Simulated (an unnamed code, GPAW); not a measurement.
# PbSeO3 with GLLB-SC from a Python script

These are simulated results from GPAW 26.7.0, not measurements. The cell began as a measured structure and was relaxed with r2SCAN+rVV10 in plane waves (unnamed code). All runs are without spin polarisation.

It is monoclinic, P2_1/m (No. 11); a = 4.532 Å, b = 5.485 Å, c = 6.510 Å, β = 106.2° in the conventional setting, 15.54 Å³ an atom. Pb is surrounded by 9 O at 2.50–3.02 Å; Se is surrounded by 3 O at 1.69–1.71 Å; O is surrounded by 1 Se at 1.69 Å and 3 Pb at 2.76–3.02 Å; O is surrounded by 1 Se at 1.71 Å and 3 Pb at 2.50–2.89 Å.

GLLB-SC is a model potential. Its fundamental gap is the Kohn-Sham gap plus a derivative discontinuity, which the script evaluates at the band edges among the listed k points. Its total energy isn't variational and serves nothing here.

Input script:

```python
import json
from ase import Atoms
from gpaw import GPAW, PW, FermiDirac

atoms = Atoms(['Pb', 'Pb', 'Se', 'Se', 'O', 'O', 'O', 'O', 'O', 'O'],
              cell=[[4.5318893, 0.0, 0.01672279], [0.0, 5.48503258, 0.0], [-1.84136474, 0.0, 6.24424232]],
              scaled_positions=[[0.638092509, 0.25, 0.300362812], [0.361907491, 0.75, 0.699637188], [0.08665013, 0.75, 0.160150515], [0.91334987, 0.25, 0.839849485], [0.702354105, 0.75, 0.123718308], [0.297645895, 0.25, 0.876281692], [0.202918896, 0.512474479, 0.334580619], [0.797081104, 0.012474479, 0.665419381], [0.797081104, 0.487525521, 0.665419381], [0.202918896, 0.987525521, 0.334580619]],
              pbc=True)
calc = GPAW(mode=PW(400), xc='GLLBSC', kpts={'size': (4, 4, 4), 'gamma': True},
            occupations=FermiDirac(0.02), maxiter=100, legacy_gpaw=True, txt='gpaw.txt')
atoms.calc = calc
res = {'energy': atoms.get_potential_energy(force_consistent=True)}
res['electrons'] = calc.get_number_of_electrons()
res['k'] = calc.get_ibz_k_points().tolist()
res['levels'] = [calc.get_eigenvalues(kpt=i).tolist() for i in range(len(res['k']))]
points = [[0.0, 0.0, 0.0], [0.0, 0.5, 0.0], [0.0, 0.5, 0.5], [0.0, 0.0, 0.5], [-0.5, 0.0, 0.5], [-0.5, 0.5, 0.5], [-0.5, 0.5, 0.0], [-0.5, 0.0, 0.0], [-0.5, -0.125, 0.0]]
bands = calc.fixed_density(kpts=points, symmetry='off', nbands=round(res['electrons']) // 2 + 6, convergence={'bands': -2}, txt='bands.txt')
res['points'] = [bands.get_eigenvalues(kpt=i).tolist() for i in range(len(points))]
homo, lumo = bands.get_homo_lumo()
potential = calc.hamiltonian.xc.response.calculate_discontinuity_potential(homo, lumo)
res['discontinuity'] = bands.hamiltonian.xc.response.calculate_discontinuity(potential)
json.dump(res, open('results.json', 'w'))
print('free energy (eV):', round(res['energy'], 5))
```

Command: `python run.py`.

The log gpaw.txt, trimmed of paths, versions and times, then the last line on the terminal. An iter line gives the energy in eV and the logarithms of the changes of orbitals (plane waves alone) and density (c: converged):

```
___ ___ ___ _ _ _
 |   |   |_  | | | |

 | | | | | . | | | |

 |__ |  _|___|_____|  26.7.0
 |___|_|

Input parameters:
  kpts: {gamma: True,
         size: (4, 4, 4)}
  maxiter: 100
  mode: {ecut: 400.0,
         name: pw}
  occupations: {fixmagmom: False,
                name: fermi-dirac,
                width: 0.02}
  xc: GLLBSC

System changes: positions, numbers, cell, pbc, initial_charges, initial_magmoms

Initialize ...

species:
  Pb:
    name:    Lead
    Z:       82.0
    valence: 14
    core:    68
    charge:  0.0  # [|e|]
    compensation charges:
      type: gauss
      rc: 0.38  # [Å]
      lmax: 2
    cutoffs:
      filter: 2.36  # [Å]
      core: 2.43  # [Å]
    projectors
    | kind |    occ | energy [eV] | rcut [Å] |

    |------|--------|-------------|----------|

    |   6s |  2.000 |     -13.011 |    1.259 |

    |   6p |  2.000 |      -4.841 |    1.275 |

    |   5d | 10.000 |     -22.546 |    1.217 |

    |    s |        |      14.200 |    1.259 |

    |    p |        |      22.370 |    1.275 |

    |    d |        |       4.665 |    1.217 |

    Using partial waves for Pb as LCAO basis

  Se:
    name:    Selenium
    Z:       34.0
    valence: 6
    core:    28
    charge:  0.0  # [|e|]
    compensation charges:
      type: gauss
      rc: 0.27  # [Å]
      lmax: 2
    cutoffs:
      filter: 1.77  # [Å]
      core: 2.61  # [Å]
    projectors
    | kind |    occ | energy [eV] | rcut [Å] |

    |------|--------|-------------|----------|

    |   4s |  2.000 |     -19.929 |    0.847 |

    |   4p |  4.000 |      -9.440 |    1.005 |

    |    s |        |       7.282 |    0.847 |

    |    p |        |      17.771 |    1.005 |

    |    d |        |       0.000 |    0.847 |

    Using partial waves for Se as LCAO basis

  O:
    name:    Oxygen
    Z:       8.0
    valence: 6
    core:    2
    charge:  0.0  # [|e|]
    compensation charges:
      type: gauss
      rc: 0.21  # [Å]
      lmax: 2
    cutoffs:
      filter: 1.17  # [Å]
      core: 0.83  # [Å]
    projectors
    | kind |    occ | energy [eV] | rcut [Å] |

    |------|--------|-------------|----------|

    |   2s |  2.000 |     -28.986 |    0.688 |

    |   2p |  4.000 |     -13.358 |    0.598 |

    |    s |        |      -1.774 |    0.688 |

    |    p |        |      13.853 |    0.598 |

    |    d |        |       0.000 |    0.619 |

    Using partial waves for O as LCAO basis

Reference energy: -1278571.558883  # eV

Spin-paired calculation

Convergence criteria:
 Maximum [total energy] change in last 3 cyles: 0.0005 eV / valence electron
 Maximum integral of absolute [dens]ity change: 0.0001 electrons / valence electron
 Maximum integral of absolute [eigenst]ate change: 4e-08 eV^2 / valence electron
 Maximum number of scf [iter]ations: 100
 (Square brackets indicate name in SCF output, whereas a 'c' in
 the SCF output indicates the quantity has converged.)

Symmetries present (total): 2

  ( 1  0  0)  (-1  0  0)
  ( 0  1  0)  ( 0 -1  0)
  ( 0  0  1)  ( 0  0 -1)

64 k-points: 4 x 4 x 4 Monkhorst-Pack grid + [1/8,1/8,1/8]
36 k-points in the irreducible part of the Brillouin zone
       k-points in crystal coordinates                weights
   0:     0.00000000    0.00000000    0.00000000          1/64
   1:     0.00000000    0.00000000    0.25000000          2/64
   2:     0.00000000    0.00000000    0.50000000          1/64
   3:     0.00000000    0.25000000   -0.25000000          2/64
   4:     0.00000000    0.25000000    0.00000000          2/64
   5:     0.00000000    0.25000000    0.25000000          2/64
   6:     0.00000000    0.25000000    0.50000000          2/64
   7:     0.00000000    0.50000000    0.00000000          1/64
   8:     0.00000000    0.50000000    0.25000000          2/64
   9:     0.00000000    0.50000000    0.50000000          1/64
          ...
  35:     0.50000000    0.50000000    0.50000000          1/64

Wave functions: Plane wave expansion
  Cutoff energy: 400.000 eV
  Number of coefficients (min, max): 2798, 2846
  Pulay-stress correction: 0.000000 eV/Ang^3 (de/decut=0.000000)
  Using FFTW library
  ScaLapack parameters: grid=1x1, blocksize=None
  Wavefunction extrapolation:
    Improved wavefunction reuse through dual PAW basis

Occupation numbers: Fermi-Dirac:
  width: 0.0200  # eV

Eigensolver
   Davidson(niter=2)

Densities:
  Coarse grid: 21*27*32 grid
  Fine grid: 42*54*64 grid
  Total Charge: 0.000000

Density mixing:
  Method: separate
  Backend: msr1
  Linear mixing parameter: 0.05
  old densities: 10
  Width of damping distribution: 1.1
  Damping of long wavelength oscillations: 20

Hamiltonian:
  XC and Coulomb potentials evaluated on a 42*54*64 grid
  Using the GLLBSC Exchange-Correlation functional
  External potential:
    NoExternalPotential

XC parameters: GLLBSC functional being used consists of
  -----------------------------------------------------------------------
  | Weight | Module     | Description                                   |

  -----------------------------------------------------------------------
  |  1.000 | SCREENING  | GGA_X_PBE_SOL with 2 nearest neighbor stencil |

  |  1.000 | RESPONSE   | eps=0.0500 eV                                 |

  |  1.000 | XC         | GGA_C_PBE_SOL with 2 nearest neighbor stencil |

  -----------------------------------------------------------------------

Total number of cores used: 1

Number of atoms: 10
Number of atomic orbitals: 50
Number of bands in calculation: 50
Number of valence electrons: 76
Bands to converge: occupied

... initialized

Initializing position-dependent things.

Density initialized from atomic densities
Creating initial wave functions:
  50 bands from LCAO basis set
Positions:
   0 Pb     2.338687    1.371258    1.886209    ( 0.0000,  0.0000,  0.0000)
   1 Pb     0.351837    4.113774    4.374756    ( 0.0000,  0.0000,  0.0000)
   2 Se     0.097793    4.113774    1.001468    ( 0.0000,  0.0000,  0.0000)
   3 Se     2.592731    1.371258    5.259497    ( 0.0000,  0.0000,  0.0000)
   4 O      2.955181    4.113774    0.784272    ( 0.0000,  0.0000,  0.0000)
   5 O     -0.264656    1.371258    5.476693    ( 0.0000,  0.0000,  0.0000)
   6 O      0.303521    2.810939    2.092596    ( 0.0000,  0.0000,  0.0000)
   7 O      2.387004    0.068423    4.168369    ( 0.0000,  0.0000,  0.0000)
   8 O      2.387004    2.674093    4.168369    ( 0.0000,  0.0000,  0.0000)
   9 O      0.303521    5.416610    2.092596    ( 0.0000,  0.0000,  0.0000)

Unit cell:
           periodic     x           y           z      points  spacing
  1. axis:    yes    4.531889    0.000000    0.016723    21     0.2072
  2. axis:    yes    0.000000    5.485033    0.000000    27     0.2031
  3. axis:    yes   -1.841365    0.000000    6.244242    32     0.1953

  Lengths:   4.531920   5.485033   6.510083
  Angles:   90.000000 106.218840  90.000000

Effective grid spacing dv^(1/3) = 0.2046

iter:   1   -66.168098
iter:   2   -61.770591   -0.95  -0.86
iter:   3   -48.371536   -0.60  -0.91
iter:   4   -47.455724   -1.10  -1.34
iter:   5   -46.651395   -1.70  -1.47
iter:   6   -46.027208   -2.49  -1.94
iter:   7   -45.926680   -3.20  -2.36
iter:   8   -45.936624   -3.95  -2.45
iter:   9   -45.983758   -4.18  -2.82
iter:  10   -45.961581   -4.79  -3.27
iter:  11   -45.966637c  -5.36  -3.61
iter:  12   -45.967422c  -6.00  -4.01c
iter:  13   -45.967216c  -6.57  -4.32c
iter:  14   -45.967559c  -7.35  -4.82c
iter:  15   -45.967358c  -8.15c -4.84c

Converged after 15 iterations.

Energy contributions relative to reference atoms: (reference = -1278571.558883)

Kinetic:        +88.853044
Potential:      -66.994394
External:        +0.000000
XC:             -67.423988
Entropy (-ST):   -0.000000
Local:           -0.402021
SIC:             +0.000000
--------------------------
Free energy:    -45.967358
Extrapolated:   -45.967358

GLLBSC response reference energy: 3.14943 eV (from HOMO)

Showing only first 2 kpts
 Kpt  Band  Eigenvalues  Occupancy
  0    36      2.00246    2.00000
  0    37      2.51104    2.00000
  0    38      7.20242    0.00000
  0    39      8.52513    0.00000

  1    36      2.06624    2.00000
  1    37      2.44817    2.00000
  1    38      7.26694    0.00000
  1    39      8.09382    0.00000

Fermi level: 3.69470

Gap: 3.645 eV
Transition (v -> c):
  (s=0, k=26, n=37, [0.50, 0.00, 0.00]) -> (s=0, k=26, n=38, [0.50, 0.00, 0.00])
No difference between direct/indirect transitions

free energy (eV): -45.96736
```

The gap in the log is over the mesh alone; results.json adds the listed points. GLLB-SC gives a gap of 4.95 eV (3.645 eV Kohn-Sham over the listed points plus 1.305 eV discontinuity). On the same cell, plane-wave PBE (unnamed code, 6×6×4 k points and the special points) gives a gap of 3.05 eV and r2SCAN a gap of 3.51 eV; on shared hosts these took about 35 and 66 core-seconds on the 10-atom cell. Spin-orbit coupling, left out in all these runs, can cut or reorder the gap by tenths of an eV, up to about 1 eV with Pb or Bi.

No spin-orbit coupling is included; it can move band edges with weight on the heavy atoms by tenths of an eV.
